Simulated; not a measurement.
Write the native input for the program that does the following.

- Task: single point
- Functional: PBE
- Potentials or basis: built-in PAW
- Cutoff: 420 eV (not typed: the program's choice for these potentials)
- k mesh: 8 × 8 × 10
- Occupations: gaussian, width 0.021 eV
- Spin: collinear spin, ferromagnetic start
- Starting moments: [0.0, 2.0, 2.0] μB

The system is Co2As.

```
As Co
1.0
     3.91560    0.00000    0.00000
    -1.95780    3.39101    0.00000
     0.00000    0.00000    2.76050
As Co
1 2
Direct
  0.00000 0.00000 0.50000
  0.33333 0.66667 0.50000
  0.66667 0.33333 0.00000
```

The cell comes from a database or a generator and needn't be the stable form of this composition.

The input as run:

input.yaml

```yaml
crystal:
  lattice:
    - [3.9156008045, 0.0, 0.0]
    - [-1.9578004022, 3.3910097678, 0.0]
    - [0.0, 0.0, 2.760496]
  atoms:
    - { symbol: As, position: [0.0, 0.0, 0.5] }
    - { symbol: Co, position: [0.3333333333, 0.6666666667, 0.5], spin: 2.0 }
    - { symbol: Co, position: [0.6666666667, 0.3333333333, 0.0], spin: 2.0 }
hamiltonian:
  xc: pbe
  pseudopotentials: { kind: paw }
magnetization:
  spin_polarized: true
kpoints:
  mp_grid: { grid: [8, 8, 10] }
scf:
  occupations: { method: gaussian, width: 0.021 }
output:
  forces: true
  stress: true
  eigenvalues: true
```

Potentials or basis: built-in PAW.

Command:

```bash
$ dft run input.yaml --threads 2 --pin off --max-ram 5632MiB --backend cpu --events-out ev --progress --plain --runs-dir out
```

It gave:

The pressure is -0.3 GPa and the band gap on the k mesh is none (metal or under the smearing width). The net moment is 1.64 μB per cell, the absolute moment is 1.89 μB per cell and the site moments are As -0.02; Co +0.69, +1.07 μB.

Run time: 27 s on 2 threads of Arm Neoverse V1, with other jobs on the host, peak memory 0.47 GiB.
